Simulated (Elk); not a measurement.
# TlBr in Elk: tuning mixer

Input of the first run (mixer Broyden); the others differ in this setting and in those tied to it:

The input elk.in:

```
tasks
  0

xctype
  20

rgkmax
  8.0

gmaxvr
  14.0

lmaxapw
  9

lmaxo
  8

nrmtscf
  1.5

nempty
  8

epspot
  1e-06

epsengy
  1e-05

maxscl
  80

stype
  3

swidth
  0.001837466

mixtype
  3

tforce
  .true.

sppath
  './'

avec
  0.00000000000 6.31554363008 6.31554363008
  6.31554363008 0.00000000000 6.31554363008
  6.31554363008 6.31554363008 0.00000000000

atoms
  2
  'Tl.in'
  1
  0.0000000000 0.0000000000 0.0000000000   0.000 0.000 0.000
  'Br.in'
  1
  0.5000000000 0.5000000000 0.5000000000   0.000 0.000 0.000

ngridk
  7 7 7
```

File Tl.in:

```
 'Tl'                                       : spsymb
 'thallium'                                 : spname
  -81.0000                                  : spzn
   372567.9643                              : spmass
  0.222222E-06    2.8000    52.0168    700    : rminsp, rmt, rmaxsp, nrmt
  23                                        : nstsp
   1   0   1   2.00000  T                   : nsp, lsp, ksp, occsp, spcore
   2   0   1   2.00000  T
   2   1   1   2.00000  T
   2   1   2   4.00000  T
   3   0   1   2.00000  T
   3   1   1   2.00000  T
   3   1   2   4.00000  T
   3   2   2   4.00000  T
   3   2   3   6.00000  T
   4   0   1   2.00000  T
   4   1   1   2.00000  T
   4   1   2   4.00000  T
   4   2   2   4.00000  T
   4   2   3   6.00000  T
   4   3   3   6.00000  T
   4   3   4   8.00000  T
   5   0   1   2.00000  T
   5   1   1   2.00000  F
   5   1   2   4.00000  F
   5   2   2   4.00000  F
   5   2   3   6.00000  F
   6   0   1   2.00000  F
   6   1   1   1.00000  F
   1                                        : apword
    0.1500   0  F                           : apwe0, apwdm, apwve
   0                                        : nlx
   5                                        : nlorb
   0   2                                    : lorbl, lorbord
    0.1500   0  F                           : lorbe0, lorbdm, lorbve
    0.1500   1  F
   1   2                                    : lorbl, lorbord
    0.1500   0  F                           : lorbe0, lorbdm, lorbve
    0.1500   1  F
   2   2                                    : lorbl, lorbord
    0.1500   0  F                           : lorbe0, lorbdm, lorbve
    0.1500   1  F
   1   2                                    : lorbl, lorbord
    0.1500   0  F                           : lorbe0, lorbdm, lorbve
   -2.5798   0  T
   2   2                                    : lorbl, lorbord
    0.1500   0  F                           : lorbe0, lorbdm, lorbve
   -0.5217   0  T
```

File Br.in:

```
 'Br'                                       : spsymb
 'bromine'                                  : spname
  -35.0000                                  : spzn
   145656.0816                              : spmass
  0.338062E-06    2.4000    34.9262    500    : rminsp, rmt, rmaxsp, nrmt
  12                                        : nstsp
   1   0   1   2.00000  T                   : nsp, lsp, ksp, occsp, spcore
   2   0   1   2.00000  T
   2   1   1   2.00000  T
   2   1   2   4.00000  T
   3   0   1   2.00000  T
   3   1   1   2.00000  T
   3   1   2   4.00000  T
   3   2   2   4.00000  F
   3   2   3   6.00000  F
   4   0   1   2.00000  F
   4   1   1   2.00000  F
   4   1   2   3.00000  F
   1                                        : apword
    0.1500   0  F                           : apwe0, apwdm, apwve
   0                                        : nlx
   5                                        : nlorb
   0   2                                    : lorbl, lorbord
    0.1500   0  F                           : lorbe0, lorbdm, lorbve
    0.1500   1  F
   1   2                                    : lorbl, lorbord
    0.1500   0  F                           : lorbe0, lorbdm, lorbve
    0.1500   1  F
   2   2                                    : lorbl, lorbord
    0.1500   0  F                           : lorbe0, lorbdm, lorbve
    0.1500   1  F
   2   2                                    : lorbl, lorbord
    0.1500   0  F                           : lorbe0, lorbdm, lorbve
   -2.4430   0  T
   0   2                                    : lorbl, lorbord
    0.1500   0  F                           : lorbe0, lorbdm, lorbve
   -0.7453   0  T
```

Potentials or basis: APW+lo.

Command:

```bash
$ OMP_NUM_THREADS=16 elk
```

The cell comes from a database or a generator and needn't be the stable form of this composition.

Hardware: 16 threads of Arm Neoverse N1.

```tsv
mixer	energy less the last converged row (meV/atom)	SCF cycles	wall time (s)	peak memory (GiB)
Broyden	0.01	17	8.1	0.3
Broyden, history 3	-0.01	16	7.6	0.31
Broyden, history 10	-0.01	17	8.2	0.3
adaptive linear	0.01	22	10	0.3
adaptive linear, beta0 0.2	-0.05	16	7.6	0.3
linear 0.1	not converged	-	-	-
linear 0.3	-0.12	39	17	0.3
Broyden on the density	0.00	19	8.8	0.3
```

Fastest here: adaptive linear, beta0 0.2 (7.6 s), level within noise with Broyden, Broyden, history 3, Broyden, history 10, Broyden on the density; slowest of those that converged: linear 0.3 (17 s). These are single runs, one after another on one machine, so differences under about a fifth mean little.
